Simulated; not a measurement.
## MgPd₃: what symmetry allows forces and stress to be

```xyz
4
Lattice="3.9360 0.0000 0.0000 0.0000 3.9360 0.0000 0.0000 0.0000 3.9360" Properties=species:S:1:pos:R:3 pbc="T T T"
Mg    0.0000    0.0000    0.0000
Pd    0.0000    1.9680    1.9680
Pd    1.9680    2.0580    0.0000
Pd    1.9680    0.0000    1.9680
```

Level of theory: DFT PBE, scalar-relativistic, plane waves, PAW.

Plane waves to 420 eV, a k mesh through Γ of 10×10×10 on the computed 4-atom cell and Gaussian smearing (0.10 eV); no spin polarisation.

This distorted cell has space group Pmm2, with 4 operations.

Question: Without a calculation: in which directions can each atom feel a force?

Answer: A force must be left unchanged by every operation that keeps its atom in place, so it lies in the space that those operations leave fixed. Atoms that the group maps onto each other feel forces of one size.
```
atom site symmetry operations at the site equivalent to atom allowed force (Cartesian)
 Mg1            mm2                       4                   1   along (0.00, 1.00, 0.00)
 Pd2            mm2                       4                   2   along (0.00, 1.00, 0.00)
 Pd3            mm2                       4                   3   along (0.00, 1.00, 0.00)
 Pd4            mm2                       4                   4   along (0.00, 1.00, 0.00)
```

That leaves 4 independent force components of 12, tied by 1 condition that the forces sum to zero, so 3 remain. A relaxation in this cell that keeps the symmetry moves the atoms in these directions alone.

Question: And the stress tensor?

Answer: It must be invariant under the point group, which leaves 3 independent components: yz, xz, xy vanish.

Question: Do the computed values obey this?

Answer: Yes. Forces (eV/Å):
```
Mg1  0.000  0.243  0.000
Pd2  0.000 -0.020  0.000
Pd3  0.000 -0.662  0.000
Pd4  0.000  0.439  0.000
```

Stress (GPa, compression positive, xx yy zz yz xz xy): 3.73 3.78 3.91 0.00 0.00 0.00. The program imposes the same operations on density, forces and stress, so this confirms the analysis and is no independent test of the calculation.

Time and hardware: the PBE single point behind this (4 atoms in its input) took 38 s of wall time on one thread (processor not recorded). The command was `dft run input.yaml --threads 1 --pin off --max-ram 1331MiB --backend cpu --events-out ev --progress --plain --runs-dir out`. The program was a development build.
